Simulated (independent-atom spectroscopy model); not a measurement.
# Li₄Ca₃Si₂N₆: X-ray fluorescence

Material: Li₄Ca₃Si₂N₆, density 2.811 g/cm³ (from a DFT-relaxed cell). Simulated primary fluorescence of a thick homogeneous sample (Sherman equation, xraylib cascade cross sections); no secondary enhancement or detector response. Only a fixed set of main lines is modelled (Kα, Kβ; from Sc Lℓ, Lη, Lα, Lβ1-4,6,15, Lγ1-3; from Gd Mα and Mβ, which are rough), and Siegbahn partners within 80 eV are merged at their weighted mean. Lines under 1 keV or 0.3 % are left out.

Conditions: 22.163 keV photons, incidence 60°, take-off 40° from the surface.

```
energy (keV)  assignment  relative intensity  depth (μm)
       1.740    Si Kα1,2                 1.3         3.0
       3.690    Ca Kα1,2               100.0          11
       4.013    Ca Kβ1,3                15.7          14
```

The depth is the 1/e sampling depth of each line in this geometry.

Q: How do the shares of the listed intensity compare with the atomic fractions?

A: Ca: 98.9 % of the intensity, 20.0 % of the atoms; Si: 1.1 % of the intensity, 13.3 % of the atoms. Excitation, fluorescence yield and absorption in the matrix differ from line to line. No peak is listed for Li, N (not excited, outside the range or under the cut).
